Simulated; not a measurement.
The system is CaHCl.

```
Ca Cl H
1.0
     3.85100    0.00000    0.00000
     0.00000    3.85100    0.00000
     0.00000    0.00000    6.86100
Ca Cl H
2 2 2
Direct
  0.50000 0.00000 0.85400
  0.00000 0.50000 0.14600
  0.50000 0.00000 0.30500
  0.00000 0.50000 0.69500
  0.50000 0.50000 0.00000
  0.00000 0.00000 0.00000
```

| Item | Value |
| --- | --- |
| Program | unnamed code |
| Task | relaxation of cell and atoms |
| Functional | r2SCAN |
| Potentials or basis | built-in PAW |
| Cutoff | 500 eV (not typed: the program's choice for these potentials) |
| k mesh | 7 × 7 × 4 |
| Occupations | fermi-dirac, width 0.05 eV |
| Spin | no spin polarisation |

At the start: volume 16.96 Å³/atom.

Question: Where does the relaxation end?

Answer: It ends after 8 steps and the volume is 16.68 Å³/atom (-1.6 %); space group P4/nmm (No. 129, to 0.05 Å).

The path:
| step | energy change (eV) | largest force (eV/Å) | volume (Å³) |
| --- | --- | --- | --- |
| 1 | 0.0000 | 1.2099 | 101.75 |
| 2 | -0.3646 | 0.5791 | 105.29 |
| 3 | -0.5398 | 0.1222 | 101.91 |
| 4 | -0.5411 | 0.1371 | 99.44 |
| 5 | -0.5458 | 0.0075 | 100.46 |
| 6 | -0.5461 | 0.0070 | 100.29 |
| 7 | -0.5462 | 0.0019 | 100.11 |
| 8 | -0.5460 | 0.0019 | 100.11 |

Final structure:
```yaml
crystal:
  lattice:
    - [3.80586, 0.00000, 0.00000]
    - [0.00000, 3.80586, 0.00000]
    - [0.00000, 0.00000, 6.91118]
  atoms:
    - { symbol: Ca, position: [0.50000, 0.00000, 0.80858] }
    - { symbol: Ca, position: [0.00000, 0.50000, 0.19142] }
    - { symbol: Cl, position: [0.50000, 0.00000, 0.34687] }
    - { symbol: Cl, position: [0.00000, 0.50000, 0.65313] }
    - { symbol: H, position: [0.50000, 0.50000, 0.00000] }
    - { symbol: H, position: [0.00000, 0.00000, 0.00000] }
```

Caveat: the plane-wave basis is chosen anew once the cell has moved, so the energies of steps on either side of that aren't comparable; the PAW data sets come from PBE, with cores solved anew for the run's functional, which leaves a small shift of forces and pressure.

Cost: a run of the r2SCAN cell relaxation behind this (6 atoms in its input) needed 55 s of wall time on one thread of Intel Xeon at 2.3 GHz, with a peak memory of 0.63 GiB. Launch command: `dft run input.yaml --threads 1 --pin off --max-ram 3584MiB --backend cpu --events-out ev --progress --plain --runs-dir out`. The host was shared, and the program was a development build.
